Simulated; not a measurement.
Crystal: CaMn2As2.

```xyz
5
Lattice="4.0003 0.0000 0.0000 -2.0002 3.4644 0.0000 0.0000 0.0000 6.9955" Properties=species:S:1:pos:R:3 pbc="T T T"
As    0.0000    2.3096    1.8951
As    2.0002    1.1548    5.1004
Mn    2.0002    1.1548    2.6872
Mn    0.0000    2.3096    4.3083
Ca    0.0000    0.0000    0.0000
```

The cell is a database's computed one.

- Program: an electronic-structure code
- Task: relaxation of cell and atoms
- Functional: PBE
- Dispersion: D4
- Potentials or basis: built-in PAW
- Cutoff: 420 eV (not typed: the program's choice for these potentials)
- k mesh: 8 × 8 × 4
- Occupations: fermi-dirac, width 0.05 eV
- Spin: collinear spin, ferromagnetic start
- Starting moments: [0.0, 0.0, 4.0, 4.0, 0.0] μB

At the start: volume 19.39 Å³/atom.

How do energy, volume and symmetry change on relaxing?

It ends after 5 steps and the volume is 18.46 Å³/atom (-4.8 %); space group P-3m1 (No. 164, to 0.05 Å); moment 4.76 μB per cell.

The path:
```
step  energy change (eV)  largest force (eV/Å)  volume (Å³)
   1              0.0000                0.0608        96.95
   2             -0.0402                0.2340        92.75
   3             -0.0475                0.0543        92.27
   4             -0.0478                0.0029        92.29
   5             -0.0470                0.0029        92.29
```

Final structure:
```cif
data_structure
_symmetry_space_group_name_H-M 'P 1'
_symmetry_Int_Tables_number 1
_cell_length_a 3.9247
_cell_length_b 3.9247
_cell_length_c 6.9188
_cell_angle_alpha 90.000
_cell_angle_beta 90.000
_cell_angle_gamma 120.000
_cell_volume 92.29
loop_
_atom_site_label
_atom_site_type_symbol
_atom_site_fract_x
_atom_site_fract_y
_atom_site_fract_z
_atom_site_occupancy
As1 As 0.33333 0.66667 0.26939 1
As2 As 0.66667 0.33333 0.73061 1
Mn1 Mn 0.66667 0.33333 0.38579 1
Mn2 Mn 0.33333 0.66667 0.61421 1
Ca1 Ca 0.00000 0.00000 0.00000 1
```

Caveat: the plane-wave basis is chosen anew once the cell has moved, so the energies of steps on either side of that aren't comparable; only a ferromagnetic start was run, and an antiferromagnetic order may lie lower in energy.

Cost: the PBE+D4 cell relaxation behind this (5 atoms in its input) took 34 s of wall time on 2 threads of Intel Xeon 6975P-C (Granite Rapids), with a peak memory of 0.61 GiB. Launch command: `dft run input.yaml --threads 2 --pin off --max-ram 5632MiB --backend cpu --events-out ev --progress --plain --runs-dir out`. The host was shared with other jobs. The program was a development build.
